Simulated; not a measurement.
Relaxed structure of N2 on the (100) surface of ZnS, one molecule per 47.3 Å² (the molecule's atoms stand last):

```xyz
18
Lattice="7.5879 0.0000 0.0000 0.0000 6.2355 0.0000 0.0000 0.0000 23.1505" Properties=species:S:1:pos:R:3 pbc="T T T"
Zn    3.7939    6.2005    8.0000
Zn    0.0000    6.2005    8.0000
S     3.7939    3.8698    8.0000
S     0.0000    3.8698    8.0000
Zn    5.6909    3.0827    9.0952
Zn    1.8970    3.0827    9.0952
S     5.6909    0.7521    9.0952
S     1.8970    0.7521    9.0952
Zn    5.6918    6.1694   11.3801
Zn    1.8980    6.1695   11.3832
S     5.6928    3.8181   11.3557
S     1.9006    3.8187   11.3584
Zn    0.0032    2.7133   11.9158
Zn    3.7952    2.7328   11.9869
S     0.0000    0.5859   12.5173
S     3.7958    0.5794   12.5139
N     4.4847    4.1315   15.4912
N     4.0675    3.7831   14.5329
```

Level of theory: DFT PBE+D3(BJ), scalar-relativistic, plane waves, PAW. Settings: cutoff 420 eV, Γ-centred mesh 2×3×1 on the computed 18-atom cell, Gaussian smearing of 0.05 eV; no spin polarisation. The cell repeats along c with a dipole correction in the vacuum.

The slab and the molecular layer are also computed alone at these places.

Problem. How does the adsorption energy per molecule split into interaction and deformation?

Solution. E_ads = -0.173 eV: interaction of the rigid parts -0.179 eV, deformation of the slab +0.008 eV, deformation of the molecule with its lateral interactions -0.002 eV.

Problem. How much charge moves across the plane at z = 13.53 Å, midway between slab and molecule?

Solution. About 0.01 electrons a cell move down to the slab; half the integral of |Δρ| is 0.08 e.

Problem. How does the density difference (whole less rigid parts, positive where electrons gather), summed over the plane, run along c?

Solution. (z (Å), Δρ (e/Å)): (6.08, 0.000), (6.22, 0.000), (6.37, 0.000), (6.66, 0.001), (6.80, 0.001), (6.95, 0.001), (7.09, 0.000), (7.23, 0.000), (7.52, -0.001), (7.67, -0.001), (7.81, -0.001), (7.96, -0.001), (8.10, -0.001), (8.25, -0.001), (8.54, 0.001), (8.68, 0.001), (8.83, 0.001), (8.97, 0.001), (9.12, 0.000), (9.40, -0.001), (9.55, -0.001), (9.69, 0.000), (9.84, 0.001), (9.98, 0.002), (10.27, 0.003), (10.42, 0.003), (10.56, 0.003), (10.71, 0.001), (10.85, 0.000), (11.00, -0.002), (11.29, -0.002), (11.43, -0.001), (11.58, 0.002), (11.72, 0.005), (11.86, 0.009), (12.15, 0.011), (12.30, 0.006), (12.44, -0.002), (12.59, -0.007), (12.73, -0.008), (13.02, 0.004), (13.17, 0.013), (13.31, 0.021), (13.46, 0.027), (13.60, 0.029), (13.75, 0.028), (14.03, 0.011), (14.18, -0.002), (14.32, -0.009), (14.47, -0.002), (14.61, 0.005), (14.90, -0.008), (15.05, -0.018), (15.19, -0.025), (15.34, -0.026), (15.48, -0.021), (15.77, -0.011), (15.92, -0.010), (16.06, -0.010), (16.21, -0.009), (16.35, -0.007), (16.49, -0.006), (16.78, -0.003), (16.93, -0.002), (17.07, -0.002), (17.22, -0.001), (17.36, -0.001), (17.65, 0.000), (17.80, 0.000), (17.94, 0.000)

Wall times, where recorded: PBE+D3(BJ) single point (3 runs, 2 to 18 atoms), 1.8 to 17 s each on 4 threads; PBE+D3(BJ) cell relaxation (4 atoms), 30 s on 4 threads; PBE+D3(BJ) relaxation (5 runs, 2 to 18 atoms), 28 s to 10 min each on 1 to 4 threads. They ran on Arm Neoverse V2 or Intel Xeon at 2.7 GHz (where recorded). Launch command of the longest: `dft run input.yaml --threads 4 --pin off --max-ram 10240MiB --backend cpu --events-out ev --progress --plain --runs-dir out`. This isn't a like-for-like benchmark. Some hosts were shared, and the program was a development build.
